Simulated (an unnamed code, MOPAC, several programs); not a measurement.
Energy against volume for SrLaGaO4 (I4mm) from a database of computed structures, at fixed shape and fractional coordinates, computed by several methods (PBE and r2SCAN, where shown, with plane waves in the unnamed code); the cell shown is that of r2SCAN. With free coordinates or axes held, a curve is too stiff, and on another method's shape its minimum isn't the method's own volume. It is tetragonal, I4mm (No. 107); conventional cell a = 3.849 Å, c = 12.573 Å, 13.30 Å³ an atom. Around Sr lie 9 O at 2.43–2.74 Å; around La lie 9 O at 2.39–2.74 Å; around Ga lie 6 O at 1.93–2.16 Å; around O lie 2 Ga at 1.93 Å and 2 La at 2.58 Å and 2 Sr at 2.67 Å; around O lie 1 Ga at 2.16 Å and 1 Sr at 2.43 Å and 4 La at 2.74 Å; around O lie 1 Ga at 2.03 Å and 1 La at 2.39 Å and 4 Sr at 2.74 Å. (Simulation; spin polarisation is off.) Energies count from each curve's lowest point; fits are third-order Birch-Murnaghan.

Space group I4mm (No. 107). a = 3.849 Å, b = 3.849 Å, c = 12.573 Å, α = 90.00°, β = 90.00°, γ = 90.00°
```
atom  site  symmetry       x       y       z
  Sr    2a       4mm  0.5000  0.5000  0.1419
  La    2a       4mm  0.0000  0.0000  0.3583
  Ga    2a       4mm  0.0000  0.0000  0.0066
   O    4b      2mm.  0.0000  0.5000  0.4950
   O    2a       4mm  0.5000  0.5000  0.3351
   O    2a       4mm  0.0000  0.0000  0.1681
```

PM7 (MOPAC), on the shape of the cell shown, as a cluster of 126 atoms at the zone centre:
```csv
V (Å³/atom),E (meV/atom)
11.707,31.47
12.505,0.00
13.304,43.44
14.102,133.01
14.900,265.12
```
The points scatter about a smooth fit, so no fit is quoted.

**Question.** r2SCAN, on the shape of its own relaxed cell, gives
```
V (Å³/atom)  E (meV/atom)
     12.505         26.60
     12.904          6.30
     13.304          0.00
     13.703          5.59
     14.102         21.28
```
What equilibrium volume and bulk modulus follow?

**Answer.** V₀ = 13.30 Å³ an atom and B₀ = 159 GPa.

PBE, on the shape of its own relaxed cell:
```
V (Å³/atom)  E (meV/atom)
     12.835         24.18
     13.245          5.69
     13.654          0.00
     14.064          5.07
     14.474         19.37
```
V₀ = 13.65 Å³ an atom and B₀ = 141 GPa.

light PBE (260 eV, its own mesh), on the shape of the cell shown:
```csv
V (Å³/atom),E (meV/atom)
12.239,80.76
12.771,26.42
13.304,14.07
13.836,0.00
14.368,23.83
14.900,53.96
```
The points scatter about a smooth fit, as a low cutoff and a light mesh can make them, so no fit is quoted.

Wall-clock times, where recorded: PBE single point in the unnamed code (11 runs, 7 atoms), 1.2 to 10 s each on 2 threads; r2SCAN single point in the unnamed code (5 runs, 7 atoms), 22 s each on 2 threads. They ran on Arm Neoverse V2. Each time covers all that its run computed. The hosts were shared, so the times are rough. The unnamed code was a development build.
